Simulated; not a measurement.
Nb2O5 — 93Nb nuclear quadrupole resonance

Cell: an entry of the Crystallography Open Database (COD), its atoms then relaxed with PBE in this cell.

Space group C2/c (No. 15); a = 12.7300, b = 4.8800, c = 5.5600 Å, β = 105.05°.

| site | Wyckoff | site symmetry | x | y | z |
| --- | --- | --- | --- | --- | --- |
| Nb | 8f | 1 | 0.6396 | 0.2586 | 0.2479 |
| O5 | 8f | 1 | 0.3922 | 0.9437 | 0.0334 |
| O9 | 8f | 1 | 0.7943 | 0.0723 | 0.3718 |
| O13 | 4e | 2 | 0.5000 | 0.4029 | 0.2500 |

One atom of each set is listed; the run and its k-mesh use a cell of 14 atoms with edges of 6.82, 6.82, 5.56 Å.

Method: Kohn–Sham DFT, PBE, plane waves and PAW, scalar-relativistic, 420 eV cutoff, Γ-centred 5×5×5 k-points, Fermi–Dirac smearing 0.02 eV.

93Nb: I = 9/2, Q = -320.0 mb (year-2017 value). Static lattice, zero field.

Question: At which frequencies do the 93Nb NQR lines lie?

Answer: For I = 9/2 and η = 0 the lines are |C_Q|/24 times 1, 2, 3 and 4; η shifts the lowest up most. At large η the states mix, and weaker lines appear at sums of the main ones; lines under 5 % of the strongest are left out.

| site | atoms | V_zz (10²¹ V/m²) | C_Q (MHz) | η | line frequencies (MHz) |
| --- | --- | --- | --- | --- | --- |
| Nb | 4 | 6.19 | -47.9 | 0.47 | 3.71, 4.29, 5.72, 7.84, 8.00 |

At this cell the PBE pressure is 5 GPa, so with PBE the cell would grow if it were relaxed. Without spin–orbit coupling (the program notes it for Nb) the gradients can shift by some per cent, and by up to a factor of two, as the program warns.

Run time: the run behind this (14 atoms in its input) took 21 s of wall time on 4 threads of Intel Xeon Platinum 8488C (Sapphire Rapids), with a peak memory of 0.9 GiB. The command was `dft run input.yaml --threads 4 --pin off --max-ram 8192MiB --backend cpu --events-out ev --progress --plain --runs-dir out`. The host was shared with other jobs. The program was a development build.
